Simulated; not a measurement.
The cell is InO2H (Pnnm) from a database structure; cell and atoms were relaxed with r2SCAN. It is orthorhombic, Pnnm (No. 58); a = 4.519 Å, b = 5.272 Å, c = 3.286 Å in the conventional setting, 9.79 Å³ an atom. In has 6 O at 2.18–2.19 Å; H has 2 O at 1.21 Å; O has 1 H at 1.21 Å and 3 In at 2.18–2.19 Å.

```cif
data_structure
_symmetry_space_group_name_H-M 'Pnnm'
_symmetry_Int_Tables_number 58
_cell_length_a 4.5194
_cell_length_b 5.2723
_cell_length_c 3.2856
_cell_angle_alpha 90.000
_cell_angle_beta 90.000
_cell_angle_gamma 90.000
_cell_volume 78.29
loop_
_atom_site_label
_atom_site_type_symbol
_atom_site_symmetry_multiplicity
_atom_site_Wyckoff_symbol
_atom_site_fract_x
_atom_site_fract_y
_atom_site_fract_z
_atom_site_occupancy
In1 In 2 a 0.50000 0.50000 0.50000 1
H1 H 2 c 0.50000 0.00000 0.50000 1
O1 O 4 g 0.27969 0.86930 0.50000 1
```

The questions ask for values computed with a PAW code on this geometry. (Simulation; no magnetic order is allowed.)

(1) Is there a gap with PBE, and of what kind?

(2) Estimate the gap with PBE+SOC on 6×6×8.

(3) Estimate the gap with r2SCAN on 6×6×8.

(4) Estimate the gap with HSE06 on 4×4×4.

(5) How does the gap change from PBE to PBE0 (4×4×4)?

(6) What are ε∞ and the Born charges with r2SCAN?

Results:

(1) The PBE gap is direct at Γ: 2.10 eV.

(2) With PBE+SOC the gap is 2.10 eV and direct, at Γ. The gap differs by 0.00 eV from PBE's.

(3) r2SCAN gives a direct gap of 2.68 eV at Γ. The gap differs by +0.58 eV from PBE's.

(4) With HSE06 the gap is 3.68 eV and direct, at Γ. The gap differs by +1.58 eV from PBE's.

(5) PBE0 gives a direct gap of 4.40 eV at Γ. The gap differs by +2.30 eV from PBE's.

(6) ε∞: 4.00, 3.93 and 3.87 along x, y and z. Born charges, averaged over directions: In +3.35, H +1.02, O -2.19 e.

Only the levels marked +SOC include spin-orbit coupling.

The meshes of the hybrids are coarse, so their gaps aren't converged to the digits shown.

Cost: 8 timed runs behind this (inputs of 8 atoms) took 6.4 s to 1.9 min of wall time each (median 32 s), on 4 threads of Arm Neoverse V1. Among them: PBE band structure, 6.4 s; r2SCAN single point, 8.9 s; PBE relaxation, 16 s; r2SCAN relaxation, 30 s; HSE06 single point, 68 s; PBE0 single point, 68 s. Launch command: `dft run input.yaml --threads 4 --pin off --max-ram 5529MiB --backend cpu --events-out ev --progress --plain --runs-dir out`. Each time covers all that its run computed. The hosts were shared, so the times are rough. The program was a development build.
